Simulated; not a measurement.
# LaP: equation of state, part 2 of 2

How stiff is LaP, and at what volume does the pressure vanish? The cell is scaled evenly, atoms carried along, and solved with LAPW, PAW and all-electron datasets made for the crystal.

DFT PBE; a database cell (COD). «Crystal datasets» are all-electron PAW datasets made for this crystal.

### 7 Volume × 1.02, LAPW

Input file input.yaml:

```yaml
crystal:
  lattice:
    - [0.0, 3.0324509126, 3.0324509126]
    - [3.0324509126, 0.0, 3.0324509126]
    - [3.0324509126, 3.0324509126, 0.0]
  atoms:
    - { symbol: La, position: [0.0, 0.0, 0.0] }
    - { symbol: P, position: [0.5, 0.5, 0.5] }
kpoints:
  mp_grid: { grid: [10, 10, 10] }
scf:
  occupations: { method: fermi_dirac, width: 0.03 }
hamiltonian:
  xc: pbe
  pseudopotentials: { kind: all_electron, lapw: { basis_error: 0.001 } }
output:
  forces: true
  stress: true
  eigenvalues: true
```

Command:

```console
$ dft run input.yaml --threads 1 --pin off --max-ram 2048MiB --backend cpu --events-out ev --progress --plain --runs-dir out
```

What it wrote, shortened:

```text
LAPW: plane waves up to 6.274 Å⁻¹, error target 1.0e-3 eV per atom; small_component_spin mean_spin; P in spheres of 1.360 Å, 13 of its electrons in bands, Dirac shells []; La in spheres of 1.673 Å, 29 of its electrons in bands, Dirac shells []
[...]
Pseudopotentials: kind: all_electron
Pseudopotential: La, LAPW, valence charge 29, Koelling and Harmon's equation, gaussian nucleus
Pseudopotential: P, LAPW, valence charge 13, Koelling and Harmon's equation, gaussian nucleus
Functional definition: PBE
[...]
Crystal: 2 atoms, lattice volume = 55.771 Å³
Basis set: ecut = 149.97703759431192 eV, 259 PW (Γ), exchange–correlation at level 2
Bands: 26, of which v1, the nominal top of the filled ones, is band 21 counted from 1 (20 counted from 0)
Symmetry: 48 space group operations
Space group: Fm-3m (ITA 225), of the structure as read, at distance tolerance 3.8e-5 Å
k-points: 47 of 1000
[...]
the basis was enlarged: its passes take 378.4 KiB over the memory plan, 1 of 1 planned eigensolver slots
[...]
SCF iter   7: F=-240420.363950 eV  HF=-240420.363950 eV  |F-HF|=2.60e-8  |Δ(HF+E_count)|=   9.07e-7  Δρ=5.05e-6  dr2=8.96e-9  ethr=8.47e-10  ⟨swp⟩=3.0  Hψ=4192  notcnv=0
[...]
SCF converged after 7 iterations
Free energy (F): -240420.363950 eV
[...]
E sigma→0 (E₀):  -240420.363709 eV
Entropy (-TS):   -0.000482 eV (-0.241 meV/atom)
Fermi energy:    11.132999 eV
[...]
--- Forces (eV/Å), atoms counted from 1 ---
  atom   1  La    -0.00000000     0.00000000     0.00000000
  atom   2  P      0.00000000     0.00000000     0.00000000
[...]
--- Stress (GPa, compression-positive) ---
       -0.397622       0.000000       0.000000
        0.000000      -0.397622      -0.000000
        0.000000      -0.000000      -0.397622
  P = ⅓ Tr σ = -0.3976 GPa (-3.976 kbar)
--- Band table (eV; the first three rows and the last of 47) ---
[... band rows left out ...]
[...]
```

Wall time 8.3 s (1 thread of Arm Neoverse V1, shared host); peak memory 0.28 GiB.

In short: pressure -0.40 GPa; no gap.

### 8 Volume × 1.02, PAW

input.yaml, as its differences from that of step 7:

```diff
@@ -14,3 +14,3 @@
   xc: pbe
-  pseudopotentials: { kind: all_electron, lapw: { basis_error: 0.001 } }
+  pseudopotentials: { kind: paw }
 output:
@@ -19 +19,6 @@
   eigenvalues: true
+  efg: { contact_densities: true }
+  write_density: true
+  write_potential: true
+  elf: true
+  volumetric_format: npy
```

Command:

```console
$ dft run input.yaml --threads 1 --pin off --max-ram 2048MiB --backend cpu --events-out ev --progress --plain --runs-dir out
```

What it wrote, shortened:

```text
La: output.efg is read without spin–orbit coupling, which moves field gradients at and beside such atoms by some per cent and up to a factor of two; PAW files take it under magnetization.noncollinear and magnetization.spin_orbit
[...]
Pseudopotentials: kind: paw
Pseudopotential: La, paw, valence charge 11, recommended cutoff 420 eV (normal)
Pseudopotential: P, paw, valence charge 5, recommended cutoff 420 eV (normal)
Functional definition: PBE
[...]
Crystal: 2 atoms, lattice volume = 55.771 Å³
Basis set: ecut = 420 eV, 1067 PW (Γ), exchange–correlation on 60×60×60 points (8 copies of the dense FFT grid, shifted against one another)
Bands: 12, of which v1, the nominal top of the filled ones, is band 8 counted from 1 (7 counted from 0)
Symmetry: 48 space group operations
Space group: Fm-3m (ITA 225), of the structure as read, at distance tolerance 3.8e-5 Å
k-points: 47 of 1000
[...]
Fermi energy:    8.773393 eV
[...]
--- Forces (eV/Å), atoms counted from 1 ---
  atom   1  La    -0.00000000     0.00000000     0.00000000
  atom   2  P      0.00000000    -0.00000000     0.00000000
[...]
--- Stress (GPa, compression-positive) ---
       -0.415284       0.000000      -0.000000
        0.000000      -0.415284       0.000000
        0.000000      -0.000000      -0.415284
  P = ⅓ Tr σ = -0.4153 GPa (-4.153 kbar)
--- PAW observables at the nuclei: V_zz in 10²¹ V/m², potentials from the cell's mean, atoms counted from 1 ---
  atom   1  La V_zz =    +0.000000   η = 0.0000   by run symmetry: forbidden
            electrostatic potential = -9874.136549 V   contact ρ = 2247072.668997 e/Å³
  atom   2  P  V_zz =    +0.000000   η = 0.0000   by run symmetry: forbidden
            electrostatic potential = -1498.375714 V   contact ρ = 16020.578013 e/Å³
--- Band table (eV; the first three rows and the last of 47) ---
  k-point 0: bands = ["-23.0761", "-6.5977", "-6.5977", "-6.5977", "-0.3757", "8.8329", "8.8329", "8.8329", "10.5481", "10.5481", "10.5481", "11.3001"]
[...]
```

It took 4.8 s on 1 thread of Arm Neoverse V1, shared host; peak memory 0.4 GiB.

Read from it: pressure -0.42 GPa; no gap.

### 9 Volume × 1.04, LAPW

Input file input.yaml:

```yaml
crystal:
  lattice:
    - [0.0, 3.052142704, 3.052142704]
    - [3.052142704, 0.0, 3.052142704]
    - [3.052142704, 3.052142704, 0.0]
  atoms:
    - { symbol: La, position: [0.0, 0.0, 0.0] }
    - { symbol: P, position: [0.5, 0.5, 0.5] }
kpoints:
  mp_grid: { grid: [10, 10, 10] }
scf:
  occupations: { method: fermi_dirac, width: 0.03 }
hamiltonian:
  xc: pbe
  pseudopotentials: { kind: all_electron, lapw: { basis_error: 0.001 } }
output:
  forces: true
  stress: true
  eigenvalues: true
```

Command:

```console
$ dft run input.yaml --threads 1 --pin off --max-ram 2048MiB --backend cpu --events-out ev --progress --plain --runs-dir out
```

What it wrote, shortened:

```text
LAPW: plane waves up to 6.236 Å⁻¹, error target 1.0e-3 eV per atom; small_component_spin mean_spin; P in spheres of 1.369 Å, 13 of its electrons in bands, Dirac shells []; La in spheres of 1.683 Å, 29 of its electrons in bands, Dirac shells []
[...]
Pseudopotentials: kind: all_electron
Pseudopotential: La, LAPW, valence charge 29, Koelling and Harmon's equation, gaussian nucleus
Pseudopotential: P, LAPW, valence charge 13, Koelling and Harmon's equation, gaussian nucleus
Functional definition: PBE
[...]
Crystal: 2 atoms, lattice volume = 56.865 Å³
Basis set: ecut = 148.15992379235414 eV, 259 PW (Γ), exchange–correlation at level 2
Bands: 26, of which v1, the nominal top of the filled ones, is band 21 counted from 1 (20 counted from 0)
Symmetry: 48 space group operations
Space group: Fm-3m (ITA 225), of the structure as read, at distance tolerance 3.8e-5 Å
k-points: 47 of 1000
[...]
the basis was enlarged: its passes take 378.4 KiB over the memory plan, 1 of 1 planned eigensolver slots
[...]
SCF iter   7: F=-240420.356659 eV  HF=-240420.356659 eV  |F-HF|=3.10e-8  |Δ(HF+E_count)|=   9.53e-7  Δρ=5.36e-6  dr2=1.05e-8  ethr=1.01e-9  ⟨swp⟩=3.0  Hψ=4178  notcnv=0
[...]
SCF converged after 7 iterations
Free energy (F): -240420.356659 eV
[...]
E sigma→0 (E₀):  -240420.356453 eV
Entropy (-TS):   -0.000412 eV (-0.206 meV/atom)
Fermi energy:    10.887009 eV
[...]
--- Forces (eV/Å), atoms counted from 1 ---
  atom   1  La    -0.00000000    -0.00000000     0.00000000
  atom   2  P      0.00000000     0.00000000     0.00000000
[...]
--- Stress (GPa, compression-positive) ---
       -1.716171      -0.000000      -0.000000
       -0.000000      -1.716171      -0.000000
       -0.000000      -0.000000      -1.716171
  P = ⅓ Tr σ = -1.7162 GPa (-17.162 kbar)
--- Band table (eV; the first three rows and the last of 47) ---
[... band rows left out ...]
[...]
```

Wall time 8.3 s (1 thread of Arm Neoverse V1, shared host); peak memory 0.28 GiB.

In short: pressure -1.72 GPa; no gap.

### 10 Volume × 1.04, PAW

input.yaml, as its differences from that of step 9:

```diff
@@ -14,3 +14,3 @@
   xc: pbe
-  pseudopotentials: { kind: all_electron, lapw: { basis_error: 0.001 } }
+  pseudopotentials: { kind: paw }
 output:
@@ -19 +19,2 @@
   eigenvalues: true
+  efg: { contact_densities: true }
```

Command:

```console
$ dft run input.yaml --threads 1 --pin off --max-ram 2048MiB --backend cpu --events-out ev --progress --plain --runs-dir out
```

What it wrote, shortened:

```text
La: output.efg is read without spin–orbit coupling, which moves field gradients at and beside such atoms by some per cent and up to a factor of two; PAW files take it under magnetization.noncollinear and magnetization.spin_orbit
[...]
Pseudopotentials: kind: paw
Pseudopotential: La, paw, valence charge 11, recommended cutoff 420 eV (normal)
Pseudopotential: P, paw, valence charge 5, recommended cutoff 420 eV (normal)
Functional definition: PBE
[...]
Crystal: 2 atoms, lattice volume = 56.865 Å³
Basis set: ecut = 420 eV, 1139 PW (Γ), exchange–correlation on 60×60×60 points (8 copies of the dense FFT grid, shifted against one another)
Bands: 12, of which v1, the nominal top of the filled ones, is band 8 counted from 1 (7 counted from 0)
Symmetry: 48 space group operations
Space group: Fm-3m (ITA 225), of the structure as read, at distance tolerance 3.8e-5 Å
k-points: 47 of 1000
[...]
Fermi energy:    8.572454 eV
[...]
--- Forces (eV/Å), atoms counted from 1 ---
  atom   1  La    -0.00000000     0.00000000     0.00000000
  atom   2  P      0.00000000     0.00000000    -0.00000000
[...]
--- Stress (GPa, compression-positive) ---
       -1.732508       0.000000      -0.000000
        0.000000      -1.732508       0.000000
        0.000000       0.000000      -1.732508
  P = ⅓ Tr σ = -1.7325 GPa (-17.325 kbar)
--- PAW observables at the nuclei: V_zz in 10²¹ V/m², potentials from the cell's mean, atoms counted from 1 ---
  atom   1  La V_zz =    +0.000000   η = 0.0000   by run symmetry: forbidden
            electrostatic potential = -9873.762029 V   contact ρ = 2247072.156947 e/Å³
  atom   2  P  V_zz =    +0.000000   η = 0.0000   by run symmetry: forbidden
            electrostatic potential = -1498.069815 V   contact ρ = 16020.593765 e/Å³
--- Band table (eV; the first three rows and the last of 47) ---
  k-point 0: bands = ["-23.3707", "-6.8925", "-6.8925", "-6.8925", "-0.5545", "8.6099", "8.6099", "8.6099", "10.3292", "10.3292", "10.3292", "11.0164"]
[...]
```

Run time: 4.1 s. Hardware: 1 thread of Arm Neoverse V1, shared host; peak memory 0.4 GiB.

Read from it: pressure -1.73 GPa; no gap.

### 11 Volume × 1.04, crystal datasets

input.yaml, as its differences from that of step 10:

```diff
@@ -14,3 +14,3 @@
   xc: pbe
-  pseudopotentials: { kind: paw }
+  pseudopotentials: { kind: all_electron, datasets: crystal }
 output:
```

Command:

```console
$ dft run input.yaml --threads 1 --pin off --max-ram 2048MiB --backend cpu --events-out ev --progress --plain --runs-dir out
```

What it wrote, shortened:

```text
[...]
La: output.efg is read without spin–orbit coupling, which moves field gradients at and beside such atoms by some per cent and up to a factor of two; PAW files take it under magnetization.noncollinear and magnetization.spin_orbit
[...]
Pseudopotentials: kind: all_electron
Pseudopotential: La, paw, valence charge 11, recommended cutoff 240 eV (normal), Koelling and Harmon's equation, gaussian nucleus
Pseudopotential: P, paw, valence charge 5, recommended cutoff 240 eV (normal), Koelling and Harmon's equation, gaussian nucleus
Functional definition: PBE
[...]
Crystal: 2 atoms, lattice volume = 56.865 Å³
Basis set: ecut = 240 eV, 531 PW (Γ), exchange–correlation on 48×48×48 points (8 copies of the dense FFT grid, shifted against one another)
Bands: 12, of which v1, the nominal top of the filled ones, is band 8 counted from 1 (7 counted from 0)
Symmetry: 48 space group operations
[...]
--- Forces (eV/Å), atoms counted from 1 ---
  atom   1  La    -0.00000000     0.00000000     0.00000000
  atom   2  P      0.00000000    -0.00000000     0.00000000
[...]
--- Stress (GPa, compression-positive) ---
       -1.716006      -0.000000      -0.000000
       -0.000000      -1.716006      -0.000000
       -0.000000       0.000000      -1.716006
  P = ⅓ Tr σ = -1.7160 GPa (-17.160 kbar)
--- PAW observables at the nuclei: V_zz in 10²¹ V/m², potentials from the cell's mean, atoms counted from 1 ---
  atom   1  La V_zz =    -0.000000   η = 0.0000   by run symmetry: forbidden
            electrostatic potential = -9873.912169 V   contact ρ = 2246644.656992 e/Å³
  atom   2  P  V_zz =    +0.000000   η = 0.0000   by run symmetry: forbidden
            electrostatic potential = -1497.882439 V   contact ρ = 16033.552115 e/Å³
--- Band table (eV; the first three rows and the last of 47) ---
  k-point 0: bands = ["-21.0543", "-4.5777", "-4.5777", "-4.5777", "1.7588", "10.9255", "10.9255", "10.9255", "12.6426", "12.6426"]
[...]
```

Wall time 7.8 s (1 thread of Arm Neoverse V1, shared host); peak memory 0.43 GiB.

This run gives: pressure -1.72 GPa; no gap.

### 12 All volumes together

The rows at scale 1 come from earlier runs of the unscaled cell with the same settings.

| method | volume (Å³/atom) | F above the lowest (meV/atom) | pressure (GPa) |
| --- | --- | --- | --- |
| LAPW | 26.245 | 19.4 | 4.40 |
| LAPW | 26.792 | 7.4 | 2.65 |
| LAPW | 27.339 | 1.1 | 1.05 |
| LAPW | 27.886 | 0.0 | -0.40 |
| LAPW | 28.432 | 3.6 | -1.72 |
| PAW | 26.245 | 19.2 | 4.38 |
| PAW | 26.792 | 7.2 | 2.63 |
| PAW | 27.339 | 1.0 | 1.04 |
| PAW | 27.886 | 0.0 | -0.42 |
| PAW | 28.432 | 3.7 | -1.73 |
| crystal datasets | 26.245 | – | 4.40 |
| crystal datasets | 27.339 | – | 1.06 |
| crystal datasets | 28.432 | – | -1.72 |

### 13 Summary of results

What follows sums up all 2 parts.

```
                      quantity           value
     equilibrium volume (LAPW)  27.731 Å³/atom
           bulk modulus (LAPW)          72 GPa
its pressure derivative (LAPW)             3.8
      equilibrium volume (PAW)  27.724 Å³/atom
            bulk modulus (PAW)          72 GPa
 its pressure derivative (PAW)             3.8
```

A third-order Birch-Murnaghan fit to the LAPW pressures puts zero pressure at 27.73 Å³/atom, +1.4 % from the given cell, with a bulk modulus of 72 GPa. PAW's volume lies -0.02 % and its modulus less than 0.1 % from LAPW's. No thermal or zero-point expansion is included. Spin-orbit coupling is left out, though the cell holds La; in elements this heavy it can shift bands and gaps by tenths of an eV.
